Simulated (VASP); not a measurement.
TlCu2S2 (Thalcusite):

```
CELL_PARAMETERS angstrom
-1.88855 1.88855 6.68955
1.88855 -1.88855 6.68955
1.88855 1.88855 -6.68955
ATOMIC_POSITIONS crystal
Tl 0.00000 0.00000 0.00000
Cu 0.25000 0.75000 0.50000
Cu 0.75000 0.25000 0.50000
S 0.64000 0.64000 0.00000
S 0.36000 0.36000 0.00000
```

Base run:

| Property | Result |
| --- | --- |
| Program | VASP 6.6.1 |
| Functional | RPBE |
| Potentials or basis | VASP PAW PBE potentials, release 64 (Tl_d, Cu, S) |
| Cutoff | 520 eV |
| k mesh | 7 × 7 × 7 |
| Occupations | fermi-dirac, width 0.05 eV |
| Spin | no spin polarisation |

Its results: pressure 2.4 GPa; largest force 0.619 eV/Å.

**Question.** The run is repeated on the same cell with these changes: functional from RPBE to r2SCAN; further incar settings from ALGO = Fast; EDIFF = 1e-06; NBANDS = 32 to ALGO = Normal; EDIFF = 1e-06; NBANDS = 32. What comes out?

**Answer.** Pressure -2.2 GPa; largest force 0.966 eV/Å.

Caveats: the PAW data sets were made with another functional, which shifts forces and pressure a little; the run has no spin polarisation.

Wall time of the runs with 5 atoms in the input: RPBE band structure, 13 min; r2SCAN band structure, 45 min. They ran on one MPI rank of Intel Xeon 6975P-C (Granite Rapids). Launch command: `mpirun -np 1 vasp_std > vasp.out`. The times give a sense of scale, and aren't a controlled comparison. The hosts were shared with other jobs.
